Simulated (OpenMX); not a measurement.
Runs of OpenMX 3.8.5 on TiAu. The structure is hexagonal, space group P-6m2 (No. 187). Conventional cell: a = 2.986 Å, b = 2.986 Å, c = 4.554 Å, α = 90.00°, β = 90.00°, γ = 120.00°. Around Au (site symmetry -6m2) lie 6 Ti at 2.86 Å and 6 Au at 2.99 Å. Around Ti (site symmetry -6m2) lie 6 Au at 2.86 Å and 6 Ti at 2.99 Å. Measurements of this composition are mostly on another form, of space group No. 51.

```tsv
level	gap on the mesh (eV)	pressure (GPa)	largest force (eV/Å)
PBE+D3(BJ)	none	-6.5	0.01
PBE+D4	none	(a)	0.01
PBE	none	-0.6	0.01
PBE+D3	none	-7.1	0.01
```

Alike in all rows: task single point; potentials or basis OpenMX 2013 PBE set, Au7.0-s3p2d2f1, Ti7.0-s3p2d2, grid cutoff 400 Ry; no spin polarisation; cell as given; k mesh 7 × 7 × 5; smearing fermi-dirac 0.05 eV.

Task: Estimate the missing entries.

Result: (a) -4.2.

Caveats: the basis of atomic orbitals isn't converged, which shifts pressures, moduli and gaps; pairwise dispersion overbinds metals, which lowers pressure and volume (some runs).

A k mesh can miss the band edges, and the runs leave out spin-orbit coupling on Au.

A gap of «none» marks a metal or a gap under the smearing width.

Wall time of the runs with 2 atoms in the input: PBE single point, 1.8 min; PBE+D3 single point, 1.8 min; PBE+D3(BJ) single point, 1.8 min; PBE+D4 single point, 1.8 min. They ran on one thread of Arm Neoverse V1. Each time covers all that its run computed. The hosts were shared, so the times are rough.
